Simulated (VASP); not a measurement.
# InP, energy and pressure at two fixed cells: which settings are enough?

InP, R3m (no. 160), 2 atoms in the cell. PBE; PAW potentials In_d, P (PBE set). VASP 6.6.1.

Wanted: energy difference within 1 meV/atom; pressure within 0.1 GPa; forces within 0.005 eV/Å; gap on the mesh within 0.01 eV.

Second cell: the given cell, volume scaled by 1.03.

The series start from ENCUT (eV): 520; k mesh: 5 x 5 x 5; PREC and ADDGRID: Accurate; LASPH: yes; EDIFF (eV): 1e-7; ALGO and mixing: Normal; LREAL: no; GGA_COMPAT: no. Each series keeps the choices made before it, and each single choice may use up half of a tolerance. Times cover all steps of a run.

## ENCUT (eV)

| ENCUT (eV) | Energy difference (meV/atom) | Pressure (GPa) | Forces, largest deviation (eV/Å) | Gap on the mesh (eV) | Time (s) |
|---|---|---|---|---|---|
| 300 | -16.2 | 3.07 | 0.0001 | 0.652 | 4.6 |
| 350 | -16.3 | 3.15 | 0.0002 | 0.654 | 7.0 |
| 400 | -16.3 | 3.38 | 0.0002 | 0.655 | 6.9 |
| 450 | -16.3 | 3.42 | 0.0002 | 0.655 | 8.5 |
| 520 | -16.2 | 3.39 | 0.0001 | 0.655 | 7.9 |
| 600 | -16.3 | 3.42 | 0.0000 | 0.655 | 11 |
| 700 | -16.2 | 3.43 | 0.0000 | 0.655 | 12 |
| 800 (reference) | -16.2 | 3.42 | 0.0000 | 0.655 | 18 |

Chosen: 400, the loosest value from which every tighter one stays within half of the tolerance.

## k mesh

| k mesh | Energy difference (meV/atom) | Pressure (GPa) | Forces, largest deviation (eV/Å) | Gap on the mesh (eV) | Time (s) |
|---|---|---|---|---|---|
| 3 x 3 x 3 | -20.1 | 4.21 | 0.0072 | 0.624 | 4.8 |
| 4 x 4 x 4 | -17.0 | 3.54 | 0.0027 | 0.647 | 6.2 |
| 5 x 5 x 5 | -16.3 | 3.38 | 0.0011 | 0.655 | 6.9 |
| 7 x 7 x 7 | -16.1 | 3.34 | 0.0002 | 0.660 | 11 |
| 9 x 9 x 9 (reference) | -16.2 | 3.34 | 0.0000 | 0.661 | 18 |

Chosen: 7 x 7 x 7.

## PREC and ADDGRID

| PREC and ADDGRID | Energy difference (meV/atom) | Pressure (GPa) | Forces, largest deviation (eV/Å) | Gap on the mesh (eV) |
|---|---|---|---|---|
| Low | -16.5 | 3.40 | 0.0012 | 0.660 |
| Normal | -16.1 | 3.34 | 0.0000 | 0.660 |
| Accurate | -16.1 | 3.34 | 0.0000 | 0.660 |
| Accurate, ADDGRID (reference) | -16.1 | 3.34 | 0.0000 | 0.660 |

Chosen: Normal.

## LASPH

| LASPH | Energy difference (meV/atom) | Pressure (GPa) | Forces, largest deviation (eV/Å) | Gap on the mesh (eV) | Time (s) |
|---|---|---|---|---|---|
| no | -16.2 | 3.35 | 0.0003 | 0.659 | 5.5 |
| yes (reference) | -16.1 | 3.34 | 0.0000 | 0.660 | 6.5 |

Chosen: no.

## EDIFF (eV)

| EDIFF (eV) | Energy difference (meV/atom) | Pressure (GPa) | Forces, largest deviation (eV/Å) | Gap on the mesh (eV) | Time (s) |
|---|---|---|---|---|---|
| 0.0001 | -16.2 | 3.48 | 0.0000 | 0.660 | 4.3 |
| 1e-5 | -16.2 | 3.34 | 0.0000 | 0.659 | 4.7 |
| 1e-6 | -16.2 | 3.34 | 0.0000 | 0.659 | 4.7 |
| 1e-7 | -16.2 | 3.35 | 0.0000 | 0.659 | 5.5 |
| 1e-8 (reference) | -16.2 | 3.35 | 0.0000 | 0.659 | 6.0 |

Chosen: 1e-5.

## ALGO and mixing

| ALGO and mixing | Energy difference (meV/atom) | Pressure (GPa) | Forces, largest deviation (eV/Å) | Gap on the mesh (eV) | Time (s) |
|---|---|---|---|---|---|
| Normal | -16.2 | 3.34 | 0.0000 | 0.659 | 4.7 |
| Fast | -16.2 | 3.41 | 0.0001 | 0.660 | 5.3 |
| All | -16.2 | 3.50 | 0.0001 | 0.659 | 5.6 |
| Damped, TIME 0.4 | -16.2 | 3.33 | 0.0000 | 0.659 | 5.8 |

Chosen: Normal; no other choice that stays within half of the tolerance saves 30 % of the time.

All of these runs have EDIFF = 1e-5, as chosen above, so part of the differences may be unfinished self-consistency or another electronic state.

## LREAL

| LREAL | Energy difference (meV/atom) | Pressure (GPa) | Forces, largest deviation (eV/Å) | Gap on the mesh (eV) | Time (s) |
|---|---|---|---|---|---|
| no | -16.2 | 3.34 | 0.0000 | 0.659 | 4.7 |
| Auto | -16.0 | 3.17 | 0.0001 | 0.659 | 6.0 |

Chosen: no.

## GGA_COMPAT

| GGA_COMPAT | Energy difference (meV/atom) | Pressure (GPa) | Forces, largest deviation (eV/Å) | Gap on the mesh (eV) | Time (s) |
|---|---|---|---|---|---|
| no | -16.2 | 3.34 | 0.0000 | 0.659 | 4.7 |
| yes | -16.2 | 3.34 | 0.0000 | 0.659 | 5.0 |

Chosen: no.

## All choices together

| Input | Energy difference (meV/atom) | Pressure (GPa) | Forces, largest deviation (eV/Å) | Gap on the mesh (eV) |
|---|---|---|---|---|
| program defaults, coarse mesh (naive) | -17.3 | 3.43 | 0.0025 | 0.641 |
| chosen settings | -16.2 | 3.34 | 0.0007 | 0.659 |
| reference settings throughout | -16.1 | 3.39 | 0.0000 | 0.661 |

The tolerance is met.

Values of the reference run: Forces: 0.258, 0.258, 0.258, -0.258, -0.258, -0.258 eV/Å.

## The input

INCAR:
```
SYSTEM = InP
ALGO = Normal
EDIFF = 1E-5
ENCUT = 400
GGA = PE
GGA_COMPAT = .False.
ISIF = 2
ISMEAR = 0
KPAR = 2
LASPH = .False.
LCHARG = .False.
LREAL = .False.
LWAVE = .False.
NBANDS = 16
NELM = 150
PREC = Normal
SIGMA = 0.02
```

KPOINTS:
```
Automatic mesh
0
Gamma
  7 7 7
  0 0 0
```

POSCAR.step1:
```
InP
1.0
    0.0000000000      2.9595167386      2.9595167386
    2.9595167386      0.0000000000      2.9595167386
    2.9595167386      2.9595167386      0.0000000000
In P
1 1
Direct
    0.0000000000      0.0000000000      0.0000000000
    0.7500000000      0.7500000000      0.7500000000
```

POSCAR.step2:
```
InP
1.0
    0.0000000000      2.9305000000      2.9305000000
    2.9305000000      0.0000000000      2.9305000000
    2.9305000000      2.9305000000      0.0000000000
In P
1 1
Direct
    0.0000000000      0.0000000000      0.0000000000
    0.7549253600      0.7549253600      0.7549253600
```

Commands (each step's output is kept before the next begins):
```
cat potpaw_PBE.64/In_d/POTCAR potpaw_PBE.64/P/POTCAR > POTCAR
cp POSCAR.step1 POSCAR
mpirun -np 2 vasp_std > vasp.out
rm WAVECAR CHG
cp POSCAR.step2 POSCAR
mpirun -np 2 vasp_std > vasp.out
```

Limits: Spin-orbit coupling is left out, and with elements this heavy it changes the gap; one atom is displaced by 0.05 Å on purpose; pressure, forces and gap belong to that cell (POSCAR.step2), and the energy difference is that of POSCAR.step1 less this one, displacement or strain included; the gap is that of the mesh's own k points, so odd and even meshes can disagree.

The chosen input took VASP 6.6.1 4.7 s on 2 cores (Intel Xeon 6975P-C (Granite Rapids)), a shared host.

## An input that fails: cutoff far too low

It runs to its end, but against the unchanged starting input it is off by 130.1 meV/atom in the energy difference, 142.91 GPa in the pressure, 0.0156 eV/Å in the forces, 0.158 eV in the gap on the mesh.

Changes against the starting input:
```
(all steps)
- ENCUT = 520
+ ENCUT = 150
```
